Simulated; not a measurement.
**Will Hg and Cd mix in Hg?**

These are results of DFT PBE+D3(BJ), scalar-relativistic, plane waves, PAW, not measurements. (420 eV cutoff, 14×14×14 k-mesh, Gaussian smearing of 0.10 eV, no spin polarisation)

Reference structure (relaxed):

```xyz
3
Lattice="0.0000 2.3169 -2.3169 4.6337 0.0000 0.0000 -2.3169 -4.6337 -2.3169" Properties=species:S:1:pos:R:3 pbc="T T T"
Hg    0.0000   -2.3169   -2.3169
Hg    2.3169    0.0000   -2.3169
Hg    0.0000    0.0000    0.0000
```

Cd takes some of the 3 Hg sites (atoms counted from 1 above); cell and atoms relax within the symmetry of each ordered start. Mixing energies are taken at zero smearing, per mixed site, over the two end members in this structure (Fm-3m (225); 24.87 and 21.39 Å³/atom), which needn't be the usual structure of either.

Spin–orbit coupling is left out, which can shift energies with elements as heavy as these.

At x = 0.333 the lowest cell's proportions lie more than 10 % off the line between the end members, so it may have left the parent structure, and then its Ω doesn't describe the solid solution.

The lowest cell of each fraction:

```tsv
x(Cd)	sites with Cd	ΔH (meV/site)
0.333	2	-13.8
0.667	2 3	-9.0
```

**Question.** Read these as a regular solution, ΔH = Ω x(1 − x). What Ω does each fraction give, and does one Ω describe them?

**Answer.**
| x(Cd) | x(1 − x) | Ω (meV) | ideal entropy (k_B/site) |
| --- | --- | --- | --- |
| 0.333 | 0.2222 | -62 | 0.637 |
| 0.667 | 0.2222 | -40 | 0.637 |

A least-squares fit gives Ω = -51 meV. The values spread by 22 meV, so the parabola is a rough summary: ordered cells differ in their arrangement as well as their fraction, and the curve can be lopsided.

**Question.** What does that say about mixing at finite temperature?

**Answer.** ΔH < 0 at all fractions computed: these ordered cells lie below the end members, which points to ordering rather than separation on cooling, though a random alloy needn't have ΔH < 0. The scale |Ω|/2k_B = 300 K shows how far up ordering could reach in mean field, but these are already ordered cells, so a random alloy would lie higher. The estimate takes small ordered cells for a random alloy and leaves out vibrations, short-range order, melting and other structures, so it gives a scale, not a phase diagram.

Cost: 4 runs of about 13 core-minutes in all, on Intel Xeon 6975P-C (Granite Rapids) (shared hosts).